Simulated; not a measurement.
**Na₂CO₃: competing structures**

The calculation used DFT PBE, scalar-relativistic, plane waves, PAW. All cells share a 420 eV cutoff and Γ-centred k meshes spaced at most 0.3 Å⁻¹ (0.19 for metals, 2π included).

These are static lattice energies at zero pressure. The comparison covers the computed candidates alone. For metals, differences of a few meV/atom aren't resolved. No run is spin-polarised.

| # | started from | space group | atoms | V (Å³/atom) | ΔE (meV/atom) | gap on mesh (eV) |
| --- | --- | --- | --- | --- | --- | --- |
| 1 | database cell | C2/m (No. 12) | 12 | 12.0 | 0 | 3.85 |
| 2 | database cell | P6_3/mmc (No. 194) | 12 | 12.8 | 14 | 3.19 |
| 3 | sites of a reported Li3CeBi2 cell, changed | P-3m1 (No. 164) | 6 | 9.7 | 1829 | 0.00 |
| 4 | sites of a reported ScCo3B2 cell | P6/mmm (No. 191) | 6 | 11.9 | 2917 | 0.00 |

The lowest structure: Space group C2/m (No. 12), monoclinic, a = 8.958 Å, b = 5.334 Å, c = 6.157 Å, β = 102.0°. Around Na on Wyckoff site i (2 atoms of the primitive cell) lie 7 O at 2.61–2.72 Å, 1 C at 2.99 Å and 2 O at 2.99 Å (next Na at 3.04 Å); Na on Wyckoff site a (1 atom of the primitive cell) is coordinated by 6 O at 2.37–2.38 Å; Na on Wyckoff site c (1 atom of the primitive cell) has 6 O at 2.33–2.46 Å; C has 3 O at 1.30 Å; O on Wyckoff site i (2 atoms of the primitive cell) has 1 C at 1.30 Å. Its energy against the elements is -1.730 eV/atom. Formation energies are uncorrected and refer to the lowest elemental structures computed at the same level (O₂ as a molecule).

```cif
data_structure
_symmetry_space_group_name_H-M 'C2/m'
_symmetry_Int_Tables_number 12
_cell_length_a 8.9581
_cell_length_b 5.3341
_cell_length_c 6.1567
_cell_angle_alpha 90.000
_cell_angle_beta 102.050
_cell_angle_gamma 90.000
_cell_volume 287.71
loop_
_atom_site_label
_atom_site_type_symbol
_atom_site_symmetry_multiplicity
_atom_site_Wyckoff_symbol
_atom_site_fract_x
_atom_site_fract_y
_atom_site_fract_z
_atom_site_occupancy
Na1 Na 4 i 0.67039 0.00000 0.74744 1
Na2 Na 2 a 0.00000 0.00000 0.00000 1
Na3 Na 2 c 0.00000 0.00000 0.50000 1
C1 C 4 i 0.33687 0.00000 0.75130 1
O1 O 4 i 0.21173 0.00000 0.82585 1
O2 O 8 j 0.60026 0.21032 0.28658 1
```

The second: Space group P6_3/mmc (No. 194), hexagonal, a = 5.276 Å, c = 6.352 Å. Na on Wyckoff site c (2 atoms of the primitive cell) has 6 O at 2.65 Å (next C at 3.05 Å); Na on Wyckoff site a (2 atoms of the primitive cell) is coordinated by 6 O at 2.36 Å; C has 3 O at 1.30 Å; O has 1 C at 1.30 Å.

Time and hardware: 11 of the runs behind this took 2.2 s to 2.8 min of wall time each (median 42 s), on one thread of Arm Neoverse V1 or Arm Neoverse V2 (where recorded). Among them: PBE cell relaxation (7 runs, 2 to 12 atoms), 24 s to 2.8 min each; PBE relaxation (2 atoms), 87 s. The times give a sense of scale, and aren't a controlled comparison. Some hosts were shared with other jobs. The program was a development build.
